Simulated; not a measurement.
Space group Pm-3m (No. 221). a = 3.934 Å, b = 3.934 Å, c = 3.934 Å, α = 90.00°, β = 90.00°, γ = 90.00°
```
atom site symmetry x y z
  Rb    1a m-3m  0.0000  0.0000  0.0000
  Cl    1b m-3m  0.5000  0.5000  0.5000
```

Equation of state of this RbCl structure (not necessarily the ground state), with shape and atoms relaxed at each volume where symmetry leaves them free. Computed with DFT r2SCAN, scalar-relativistic, plane waves, PAW.

Settings: cutoff 500 eV, Γ-centred mesh 6×6×6 on the computed 2-atom cell, Gaussian smearing of 0.02 eV; no spin polarisation.

| V (Å³/atom) | E − E(largest V) (meV/atom) | P (GPa) | gap on mesh (eV) |
| --- | --- | --- | --- |
| 28.622 | 1.12 | 1.46 | 6.08 |
| 29.536 | -4.82 | 0.65 | 5.91 |
| 30.449 | -6.52 | -0.03 | 5.75 |
| 31.363 | -4.73 | -0.59 | 5.61 |
| 32.276 | 0.00 | -1.06 | 5.48 |

**Question.** Fit a third-order Birch–Murnaghan equation to E(V).

**Answer.** V0 = 30.41 Å³/atom, B0 = 21 GPa, B0' = 5.1.

This CsCl-type form isn't the usual stable structure of the compound.

Cost: 5 runs of about 0.32 core-minutes in all, on Arm Neoverse V2 (shared hosts).